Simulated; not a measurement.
Input of a run:

input.yaml

```yaml
crystal:
  lattice:
    - [0.0, 2.647993, 2.647993]
    - [2.647993, 0.0, 2.647993]
    - [2.647993, 2.647993, 0.0]
  atoms:
    - { symbol: "Y", position: [0.0, 0.0, 0.0] }
    - { symbol: "N", position: [0.25, 0.25, 0.25] }
hamiltonian:
  xc: pbe0
  pseudopotentials: { kind: paw }
kpoints:
  mp_grid: { grid: [6, 6, 6] }
  band_path:
    path:
      - [[0.0, 0.0, 0.0], [0.5, 0.0, 0.5], [0.5, 0.25, 0.75], [0.375, 0.375, 0.75], [0.0, 0.0, 0.0], [0.5, 0.5, 0.5], [0.625, 0.25, 0.625], [0.5, 0.25, 0.75], [0.5, 0.5, 0.5], [0.375, 0.375, 0.75]]
      - [[0.625, 0.25, 0.625], [0.5, 0.0, 0.5]]
    npoints: 4
scf:
  occupations: { method: fermi_dirac, width: 0.05 }
  n_extra_bands: 6
output:
  forces: true
  stress: true
  eigenvalues: true
  fatbands: false
  write_density: true
  write_potential: true
  elf: true
  volumetric_format: npy
```

Potentials or basis: built-in PAW.

Launch:

```bash
$ dft run input.yaml --threads 2 --pin off --max-ram 5632MiB --backend cpu --events-out ev --progress --plain --runs-dir out
```

(1) Predict the band gap on the k mesh.

(2) What does it give for the band gap along the path?

## Answers

(1) 3.70 eV, indirect (least direct gap 3.99 eV).

(2) 3.69 eV, indirect (least direct gap 3.96 eV).

Timing: a run of the PBE0 band structure behind this (2 atoms in its input) needed 2.3 min of wall time on 2 threads of Arm Neoverse V1, with a peak memory of 1.1 GiB. The host was shared, and the program was a development build.
